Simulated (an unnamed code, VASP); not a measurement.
# Cross-check of InP between VASP and the unnamed code, part 2 of 2

Wanted: the spread between two codes on one cell, functional and k mesh. The cell is taken from a series of runs on this material, whose earlier steps may have relaxed, scaled, displaced or heated it; both programs get it as it stands.

VASP 6.6.1 and the unnamed code.

So far: The starting structure; VASP: zone-centre phonons, LDA.

### Step 3. The unnamed code: zone-centre phonons, LDA

Level of this step: the unnamed code beside VASP: Kohn-Sham DFT, plane waves, LDA (unnamed code).

The unnamed code runs on its PAW soft_1 files.

The same cell, functional (in two slightly different forms) and mesh now go to the unnamed code, which takes its cutoff from its data sets.

Input file input.yaml:

```yaml
crystal:
  lattice:
    - [-0.0297881892, 2.8850090057, 2.9449671832]
    - [2.8850090057, -0.0297881892, 2.9449671832]
    - [2.8552208165, 2.8552208165, 0.0]
  atoms:
    - { symbol: P, position: [0.7481996272, 0.7481996272, 0.7518003728] }
    - { symbol: In, position: [0.0018003728, 0.0018003728, -0.0018003728] }
kpoints:
  mp_grid: { grid: [20, 20, 20] }
hamiltonian:
  xc: lda
  pseudopotentials: { kind: paw, paw: { folder: soft_1 }, xc_functional: pbe }
scf:
  occupations: { method: fixed }
output:
  eigenvalues: true
phonons:
  method: dfpt
```

On the command line:

```bash
> dft run input.yaml --threads 4 --pin off --max-ram 10240MiB --backend cpu --events-out ev --progress --plain --runs-dir out
```

Numbers of over 12 decimals in the logs are rounded to 6 here.

What it wrote:

```text
zone centre: on kpoints.mp_grid the ground state, and the responses unless they are solved on pairs of k-points, stand on 2112 of the mesh's 8000 k-points, reduced under 2 symmetry operations, with k and −k counted as one. Each operation leaves every solved displacement unchanged or reverses it
Engine: dft, aarch64-unknown-linux-gnu
Pseudopotentials: kind: paw
Pseudopotential: P, paw, valence charge 5, recommended cutoff 420 eV (normal), soft_1/P.paw
Pseudopotential: In, paw, valence charge 13, recommended cutoff 420 eV (normal), soft_1/In.paw
Functional definition: SPW92
  exchange = slater_x
  correlation = pw_c
Crystal: 2 atoms, lattice volume = 49.018 Å³
Basis set: ecut = 420 eV, 945 PW (Γ), exchange–correlation on 60×60×60 points (8 copies of the dense FFT grid, shifted against one another)
Bands: 13, of which v1, the nominal top of the filled ones, is band 9 counted from 1 (8 counted from 0)
Symmetry: 4 space group operations
k-points: 2112 of 8000 (irreducible under 2 space group operations, time reversal used)
Non-local potential: P, projectors of the file, l = 0: 2, l = 1: 2, l = 2: 1
Non-local potential: In, projectors of the file, l = 0: 2, l = 1: 2, l = 2: 2, l = 3: 1
PAW form: soft (Blöchl's): semilocal exchange-correlation on the pseudo side does not see the compensation charge
PAW frozen core: P, regenerated for the run's functional, and the local potential with it (the file was generated under x = pbe(κ = 0.804, μ = 0.219515), c = pbe(β = 0.066725))
PAW frozen core: In, regenerated for the run's functional, and the local potential with it (the file was generated under x = pbe(κ = 0.804, μ = 0.219515), c = pbe(β = 0.066725))
PAW one-centre angular grid: P, 110 points (default); XC on 64 Gauss nodes
PAW one-centre angular grid: In, 590 points (default); XC on 64 Gauss nodes
Initial density: superposition of atomic densities (chi_scale 0.1, normalization cell, long waves kept (reshape's long-wave potential 0.00 eV rms))
Initial wavefunctions: pseudopotential atomic-orbital guess
Functional: x = slater, c = lda
SCF iter   1: F=—  HF=-6183.862420 eV  |F-HF|=—  |Δ(HF+E_count)|=         —  Δρ=3.34e-2  dr2=8.05e-1  ethr=3.10e-3  ⟨swp⟩=5.0  Hψ=146361  notcnv=0  defer=4079
preconditioner: auto → none  [insulator: Δε(μ)=0.850 eV  Ē_g=14.481 eV  n_scr=14 (ndim 8)  ℏωp=22.5 eV  f_vac=0.000  ε∞_Penn≈3.4]
SCF iter   2: F=—  HF=-6183.621608 eV  |F-HF|=—  |Δ(HF+E_count)|=   2.41e-1  Δρ=1.54e-2  dr2=9.05e-2  ethr=3.10e-3  ⟨swp⟩=3.6  Hψ=65181  notcnv=0  defer=4097
SCF iter   3: F=—  HF=-6183.601563 eV  |F-HF|=—  |Δ(HF+E_count)|=   2.00e-2  Δρ=5.83e-3  dr2=1.20e-2  ethr=5.03e-4  ⟨swp⟩=2.5  Hψ=42445  notcnv=0  defer=4211
SCF iter   4: F=—  HF=-6183.599066 eV  |F-HF|=—  |Δ(HF+E_count)|=   2.50e-3  Δρ=7.37e-4  dr2=1.27e-4  ethr=6.65e-5  ⟨swp⟩=3.1  Hψ=50714  notcnv=0  defer=4223
SCF iter   5: F=—  HF=-6183.599036 eV  |F-HF|=—  |Δ(HF+E_count)|=   2.95e-5  Δρ=1.42e-4  dr2=5.82e-6  ethr=7.04e-7  ⟨swp⟩=2.0  Hψ=50139  notcnv=0  defer=4224
SCF iter   6: F=—  HF=-6183.599034 eV  |F-HF|=—  |Δ(HF+E_count)|=   2.18e-6  Δρ=2.00e-5  dr2=1.76e-7  ethr=3.23e-8  ⟨swp⟩=3.0  Hψ=50610  notcnv=0  defer=3847
SCF iter   7: F=—  HF=-6183.599035 eV  |F-HF|=—  |Δ(HF+E_count)|=   8.30e-7  Δρ=3.50e-6  dr2=6.32e-9  ethr=9.80e-10  ⟨swp⟩=2.9  Hψ=48132  notcnv=0  defer=3318
SCF iter   8: F=—  HF=-6183.599035 eV  |F-HF|=—  |Δ(HF+E_count)|=   1.85e-9  Δρ=8.37e-7  dr2=4.71e-10  ethr=3.51e-11  ⟨swp⟩=2.0  Hψ=45703  notcnv=0  defer=3318
SCF iter   9: F=-6183.599035 eV  HF=-6183.599035 eV  |F-HF|=3.64e-12  |Δ(HF+E_count)|=  1.51e-10  Δρ=1.19e-7  dr2=5.92e-12  ethr=1.00e-12  ⟨swp⟩=10.4  Hψ=193659  notcnv=0
SCF 1 converged in 9 iterations: F = -6183.599035 eV  dr2 = 5.92e-12
  greatest PAW one-centre occupation: 0.982 electrons in one spin orbital (limit 2), on the In atom at site 1 (counted from 0), in its partial waves of l = 2
DFPT response loops at Γ: preconditioner auto → none (the input reference at scf.mixing.eps_inf says where Resta's filter doesn't serve); β = 0.50; Broyden in place of MSR1
SCF converged after 9 iterations
Free energy (F): -6183.599035 eV
Harris-Foulkes:  -6183.599035 eV  (|F-HF|=3.64e-12)
Internal energy: -6183.599035 eV  (E = F + TS)
E sigma→0 (E₀):  -6183.599035 eV
Fermi energy:    7.225679 eV
--- Per-component energies (eV) ---
  E_band       = -51.450787
  E_kinetic    = 289.467132
  E_local      = -1319.600565  (includes V_loc(G=0)·N_el)
  E_nonlocal   = 363.979292
  E_hartree    = 527.275434
  E_xc         = -214.278906
  E_vxc        = -151.951821  (∫ρ·V_xc dr)
  E_paw        = -4599.245765  (= ΣΔE_a)
  E_vpaw       = -287.895735  (= ΣTr[D̂ρ^β])
  E_aug_tail   = 0.000083  (compensation charges beyond the density's cutoff)
  E_ewald      = -1231.597626
  E_core_change = 0.401886  (= ΣΔE_core)
  E_smearing   = -0.000000  (= −TS)
  E_closure    = 0.000000  (closes the sum)
  Σ components = -6183.599035   (vs F -6183.599035, Δ=0.00e0)
--- Band table (eV; the first three rows and the last of 2112) ---
  k-point 0: bands = [... 5 lower, -4.6247, 7.0428, 7.0776, 7.2257, 7.7296, 10.9515, 11.1071, 11.1846]
  k-point 1: bands = [... 5 lower, -4.5937, 6.6725, 7.0426, 7.0805, 8.1063, 11.0072, 11.1368, 11.2058]
  k-point 2: bands = [... 5 lower, -4.5017, 5.9474, 6.9461, 6.9674, 8.5210, 11.1600, 11.1917, 11.3464]
  k-point 2111: bands = [... 5 lower, -2.1348, 1.0370, 4.6364, 4.8656, 8.7078, 9.4019, 16.1276, 16.7032]
--- Phonons (Γ-DFPT): 4 representative perturbations + reference, on 2112 of 8000 k-points (Σ response iterations 12) ---
  k mesh reduced under 2 symmetry operations, with k and −k counted as one. Each operation leaves every solved displacement unchanged or reverses it
  ASR residual: 6.173e-5 → 0.000e0 eV/Å²; symmetrization residual: 6.966e-6 eV/Å²
  ASR residual per site (eV/Å²): 4.84e-6 6.17e-5
  Γ frequencies (cm⁻¹): 0.00 0.00 0.00 304.75 306.94 309.04
  non-analytic LO–TO correction: not included (Born effective charges unavailable; polar crystals: no LO–TO splitting at Γ)
```

Wall time 2.4 min (4 threads of Arm Neoverse V2, shared host); peak memory 3.6 GiB.

In the SCF lines HF is the Harris–Foulkes energy and dr2 the Hartree energy of the density residual, in eV; the loop may stop once dr2 is under the threshold and the program's other checks hold. Hψ counts applications of the Hamiltonian.

### Step 4. Comparison

Known differences besides the potentials themselves: fixed occupations in the unnamed code, narrow Gaussian smearing in VASP; the cutoff is 420 eV in the unnamed code and 500 eV in VASP; VASP's log shows a relativistic correction to its local exchange, the unnamed code's none. Total energies have different zeros and are not compared.

Both answers:

```csv
quantity,unnamed code,VASP,difference
optical mode 1 (cm⁻¹),304.8,303.9,+0.27 %
optical mode 2 (cm⁻¹),306.9,306.1,+0.27 %
optical mode 3 (cm⁻¹),309.0,308.2,+0.28 %
```

Modes are paired by rising frequency, not by their patterns, so a pair may set unlike modes beside each other; they are those without the splitting of longitudinal modes.

### Step 5. Results

```
r.m.s. difference of the optical zone-centre modes, each program's sorted by frequency (zone-centre phonons, LDA) : 0.84 cm⁻¹
```

What this shows: The r.m.s. difference of the optical zone-centre modes, each program's sorted by frequency is 0.84 cm⁻¹ (zone-centre phonons, LDA). How closely two codes agree says nothing of how well the functional describes the real material.

[Lines on the potential files, build, host, timing and source positions are cut from VASP's logs without a mark.]

[Logs are printed without paths, hosts, clocks, repeated set-up lines and the standing remarks that a program may print on its own settings, such as how far it seeks lower states.]

[Hosts, paths, dates, database ids (printed as entryN), source tags and the programs' standing remarks are cut or masked in the printed files.]

[VASP runs that did not converge can be left out without a line of their own.]
